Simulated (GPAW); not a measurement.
Runs of GPAW 26.7.0 on CdSe (Cadmoselite). It takes space group P6_3mc (No. 186, hexagonal). The conventional cell has a = 4.300 Å, b = 4.300 Å, c = 7.020 Å, α = 90.00°, β = 90.00°, γ = 120.00°. Cd (site symmetry 3m) is surrounded by 4 Se at 2.61 to 2.70 Å. Se (site symmetry 3m) has 4 Cd at 2.61 to 2.70 Å as nearest neighbours. 

| task | level | potentials or basis | spin | cell | k mesh | eigensolver | band path | band points | spin axis theta (degrees) | spin axis phi (degrees) | mesh quality | gap on the mesh (eV) | pressure (GPa) | relaxed volume (Å³/atom) | largest force (eV/Å) |
| --- | --- | --- | --- | --- | --- | --- | --- | --- | --- | --- | --- | --- | --- | --- | --- |
| electron localisation function | vdW-DF-cx | GPAW PAW data sets (gpaw-data 1.2.1), pw | off | as given | 4 × 4 × 2 | davidson niter=4 | - | - | - | - | coarse | (a) | - | - | 0.30 |
| band structure | PBEint | PAW data sets generated in the run's folder for this functional, pw | SOC, no magnetisation | as given | 5 × 5 × 3 | - | GMKGALHA,LM,KH | 60 | 90 | 45 | not flagged | 0.55 | 1.0 | - | 0.27 |
| relaxation of cell and atoms | BLYP+D4 | PAW data sets generated in the run's folder for this functional, pw | off | relaxed | 5 × 5 × 3 | davidson | - | - | - | - | not flagged | (b) | 0.0 | 29.01 | 0.01 |
| relaxation of cell and atoms | BLYP | PAW data sets generated in the run's folder for this functional, pw | off | relaxed to -2 GPa | 5 × 5 × 3 | davidson | - | - | - | - | not flagged | 0.19 | -2.0 | - | 0.01 |
| relaxation of cell and atoms | OLYP | PAW data sets generated in the run's folder for this functional, pw | off | relaxed to 1 GPa | 5 × 5 × 3 | davidson | - | - | - | - | not flagged | 0.96 | 1.0 | - | 0.01 |
| relaxation of cell and atoms | PBEsol+D4 | PAW data sets generated in the run's folder for this functional, pw | off | relaxed | 5 × 5 × 3 | - | - | - | - | - | not flagged | 0.59 | 0.0 | 27.50 | - |
| band structure | mBEEF | GPAW PAW data sets (gpaw-data 1.2.1), pw | SOC, no magnetisation | as given | 5 × 5 × 3 | - | GMKGALHA,LM,KH | 80 | 54.7 | 45 | not flagged | 1.25 | 2.1 | - | 0.26 |

Alike in all rows: cutoff (eV) 600; smearing fermi-dirac 0.05 eV.

Question: Estimate the missing entries.

Answer: (a) 0.63; (b) 0.52.

Caveats: some runs use coarse meshes; the real-space grid changes only in steps as the cell moves (some runs); the PAW data sets were made with another functional, which shifts forces and pressure a little (some runs); spin-orbit coupling was added after a scalar SCF, so levels and gaps hold it while energy, forces, pressure and moments don't (some runs); this program's spin-orbit splittings come out too wide for heavy elements (some runs); the volume moved by over 15 % at a fixed basis, so the end points are rough (some runs).

A k mesh can miss the band edges, and rows without SOC leave out spin-orbit coupling on Cd, Se.

Runs at the PBE level aren't shown here.

Cost: 7 timed runs behind this (inputs of 4 atoms) needed 14 s to 4.9 min of wall time each (median 3.4 min), on one thread of various Arm Neoverse and Intel Xeon processors. Of these: BLYP+D4 cell relaxation, 99 s; PBEsol+D4 cell relaxation, 2.3 min; OLYP cell relaxation, 3.4 min; PBEint band structure, 3.8 min; mBEEF band structure, 4.4 min; BLYP cell relaxation, 4.9 min. This isn't a like-for-like benchmark. The hosts were shared with other jobs, which can slow a run.
